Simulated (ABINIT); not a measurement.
Crystal: TiS.

```
CELL_PARAMETERS angstrom
3.26717 0.00000 0.00000
-1.63359 2.82945 0.00000
0.00000 0.00000 3.21706
ATOMIC_POSITIONS crystal
Ti 0.66667 0.33333 0.00000
S 0.00000 0.00000 0.50000
```

The cell comes from a database or a generator and needn't be the stable form of this composition.

Base run:

```yaml
Program: ABINIT 10.8.3 (patched build)
Functional: LDA
Potentials_or_basis: JTH PAW PBE v2.0
Cutoff: 653 eV
k_mesh: 9 × 9 × 8
Occupations: fermi-dirac, width 0.05 eV
Spin: no spin polarisation
```

Its results: band gap on the k mesh none (metal or under the smearing width); pressure -8.6 GPa.

Q: The run is repeated on the same cell with these changes: functional from LDA to PBE. What comes out?

A: Band gap on the k mesh none (metal or under the smearing width); pressure 0.4 GPa.

PBE binds less tightly than LDA, so the same cell stands under more pressure.

Caveats: the PAW data sets were made with another functional, which shifts forces and pressure a little (some runs).

Wall-clock times with 2 atoms in the input: LDA single point, 29 s; PBE single point, 34 s. They ran on one thread of Arm Neoverse V1. Launch command: `abinit run.abi > log 2>&1`. The times give a sense of scale, and aren't a controlled comparison. The hosts were shared, so the times are rough.
